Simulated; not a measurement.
Input of a run:

File input.yaml:

```yaml
crystal:
  lattice:
    - [3.536, 0.0, 0.0]
    - [-1.768, 3.0622658278, 0.0]
    - [0.0, 0.0, 6.004]
  atoms:
    - { symbol: Se, position_ang: [1.7680000002, 1.0207552758, 4.4717792] }
    - { symbol: Se, position_ang: [-2.0e-10, 2.041510552, 1.5322208] }
    - { symbol: Ti, position_ang: [0.0, 0.0, 0.0] }
kpoints:
  mp_grid: { grid: [9, 9, 5] }
  band_path:
    path:
      - [0.0, 0.0, 0.0]
      - [0.5, 0.0, 0.0]
      - [0.3333333333, 0.3333333333, 0.0]
      - [0.0, 0.0, 0.0]
      - [0.0, 0.0, 0.5]
      - [0.5, 0.0, 0.5]
      - [0.3333333333, 0.3333333333, 0.5]
      - [0.0, 0.0, 0.5]
    npoints: 8
scf:
  occupations: { method: fermi_dirac, width: 0.15 }
hamiltonian:
  xc: rpbe
  dispersion: d3bj
  pseudopotentials:
    kind: all_electron
    lapw: { basis_error: 0.00025 }
    nuclear_model: point
  hubbard:
    sites: [{ species: Ti, l: d, u_eff: 6 }]
    double_counting: fll
    projectors: ortho-atomic
output:
  forces: true
  stress: true
  eigenvalues: true
  fatbands: true
  dos: { projected: true, de: 0.2, e_range: [-10, 6] }
  populations: true
  hubbard: {}
```

Potentials or basis: all-electron LAPW, point nuclei.

The run is started by

```bash
$ dft run input.yaml --threads 2 --pin off --max-ram 6144MiB --backend cpu --events-out ev --progress --plain --runs-dir out
```

(1) Predict the Loewdin charges.

(2) Predict the largest force.

(3) Estimate the band gap on the k mesh.

(4) What does it give for the pressure?

Results:

(1) Se -0.42; Ti +1.02 e.

(2) 0.074 eV/Å.

(3) 0.77 eV, indirect (least direct gap 1.12 eV).

(4) -6.8 GPa.

The run behind this (3 atoms in its input) took 35 s on 2 threads of AMD EPYC 7B13 (Zen 3), with a peak memory of 0.69 GiB. The host was shared, and the program was a development build.
